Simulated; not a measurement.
**Cr3B4: a bulk modulus from differences**

It was relaxed at this level from a cell as deposited in COD.

Computed with DFT PBE, scalar-relativistic, plane waves, PAW. Cutoff 420 eV, Γ-centred 18×18×18 mesh (7-atom cell), Gaussian smearing of 0.10 eV, no spin polarisation.

```
Cr B
1.0
    -1.45922    1.46924    6.50889
     1.45922   -1.46924    6.50889
     1.45922    1.46924   -6.50889
Cr B
3 4
Cartesian
  0.0000 0.0000 10.5985
  0.0000 0.0000 2.4193
  0.0000 1.4692 0.0000
  0.0000 0.0000 8.3315
  0.0000 0.0000 4.6863
  1.4592 0.0000 0.8645
  0.0000 1.4692 5.6444
```

The cell was set to several volumes, with shape and atoms relaxed at each where symmetry leaves them free. Pressure is positive in compression, and energies count from the lowest row. No row has a gap on its mesh.

```csv
row,V (Å³/atom),P (GPa),ΔE (meV/atom)
1,7.017,49.32,131.8
2,7.256,33.99,70.0
3,7.496,?,?
4,7.735,9.63,6.9
5,7.974,-0.02,0.0
6,8.213,-8.29,6.4
7,8.453,-15.37,24.3
8,8.772,-23.25,63.2
```

Problem. Find B = −V·ΔP/ΔV from rows 4 and 6 and from rows 1 and 2, and from the two its slope B′ and its value B0 at zero pressure.

Solution. Rows 4 and 6 give −(7.735 + 8.213)/2 × (-8.29 − (9.63))/(8.213 − 7.735) = 298.9 GPa at a mean pressure of 0.67 GPa. Rows 1 and 2 give −(7.017 + 7.256)/2 × (33.99 − (49.32))/(7.256 − 7.017) = 457.8 GPa at a mean pressure of 41.66 GPa. So B′ = (457.8 − 298.9)/(41.66 − (0.67)) = 3.88 and B0 = 298.9 − 3.88 × (0.67) = 296.3 GPa. A third-order Birch–Murnaghan fit to all the energies gives B0 = 297.2 GPa and B′ = 4.1.

Problem. Estimate the pressure and energy of row 3.

Solution. From row 5, V0 = 7.974 × (1 + (-0.02)/296.3) = 7.973 Å³/atom. Murnaghan's form P = (B0/B′)·[(V0/V)^B′ − 1] gives (296.3/3.88) × [(7.973/7.496)^3.88 − 1] = 20.65 GPa; the computed pressure is 20.87 GPa, so the estimate is off by -0.22 GPa. The work of compression from row 4, with the mean of the two pressures, gives ΔE = 6.9 + (20.65 + 9.63)/2 × (7.735 − 7.496)/160.2 × 1000 = 29.5 meV/atom (1 eV/Å³ = 160.2 GPa); the computed value is 29.4 meV/atom.

Trial moments died out on the coarse mesh, so the last step has no spin; another magnetic start might hold. All volumes keep the k mesh of the relaxed cell. A later test with randomly moved atoms came back to the same energy, though modes that don't fit the test's cell weren't probed.

Wall time of the runs with 7 atoms in the input, where recorded: PBE single point, 44 s; PBE fixed-volume relaxation (7 runs), 62 to 90 s each; PBE cell relaxation, 2.3 min. They ran on 4 threads of AMD EPYC 7R43 (Zen 3). Launch command: `dft run input.yaml --threads 4 --pin off --max-ram 8192MiB --backend cpu --events-out ev --progress --plain --runs-dir out`. This isn't a like-for-like benchmark. The hosts were shared with other jobs. The program was a development build.
